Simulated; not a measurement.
# TaF3: equation of state with PBEsol

The system is TaF3.

```
Ta F
1.0
     3.90120    0.00000    0.00000
     0.00000    3.90120    0.00000
     0.00000    0.00000    3.90120
Ta F
1 3
Cartesian
  0.0000 0.0000 0.0000
  0.0000 0.0000 1.9506
  0.0000 1.9506 0.0000
  1.9506 0.0000 0.0000
```

```
Program             : unnamed code
Task                : equation of state
Functional          : PBEsol
Potentials or basis : all-electron LAPW, scalar-relativistic
Basis error allowed : 0.002 eV/atom
k mesh              : 7 × 7 × 7
Occupations         : fermi-dirac, width 0.05 eV
Spin                : no spin polarisation
```

| Property | Result |
| --- | --- |
| Equilibrium volume | 16.90 Å³/atom (rough: see the caveat) |
| Bulk modulus | 121 GPa (rough) |

Energy against volume, from the lowest point:
```csv
volume (Å³/atom),energy (meV/atom)
13.953,234.31
14.250,175.44
14.547,125.45
14.843,83.60
15.140,49.20
15.437,21.55
15.734,0.00
```

All runs of the series together: 120 s on 2 threads of Arm Neoverse V2, with other jobs on the host.

Caveat: the minimum lies near or beyond the end of the volumes run. The run has no spin-orbit coupling, so splittings on Ta are missing.
